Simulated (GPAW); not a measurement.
Crystal: MnNi3.

```
CELL_PARAMETERS angstrom
3.59300 0.00000 0.00000
0.00000 3.59300 0.00000
0.00000 0.00000 3.59300
ATOMIC_POSITIONS crystal
Ni 0.50000 0.50000 0.00000
Ni 0.50000 0.00000 0.50000
Ni 0.00000 0.50000 0.50000
Mn 0.00000 0.00000 0.00000
```

Base run:

| Quantity | Value |
| --- | --- |
| Program | GPAW 26.7.0 |
| Functional | PBEsol |
| Potentials or basis | PAW data sets generated in the run's folder for this functional |
| Cutoff | 600 eV |
| Basis | pw |
| k mesh | 6 × 6 × 6 |
| Occupations | fermi-dirac, width 0.05 eV |
| Spin | collinear spin, ferromagnetic start |
| Starting moments | [1.0, 1.0, 1.0, 4.0] μB |
| Hubbard terms | Mn d U = 3 eV |

Its results: pressure -3.2 GPa; net moment 5.44 μB per cell; site moments Ni +0.52; Mn +3.88 μB.

The run is repeated on the same cell with these changes: hubbard terms from Mn d U = 3 eV to Mn d U = 8 eV. What comes out?

Pressure 5.5 GPa; net moment 5.86 μB per cell; site moments Ni +0.48; Mn +4.38 μB.

Caveats: the stock nickel data set gives pressures a few GPa off other programs; the U is typed as a test and isn't derived for this compound.

Not every run made on this cell is shown here.

Timing: of two timed runs behind this (PBEsol+U band structure; inputs of 4 atoms), the shorter needed 2.1 min of wall time and the longer 2.2 min, on one thread of Intel Xeon 6975P-C (Granite Rapids). The hosts were shared with other jobs, which can slow a run.
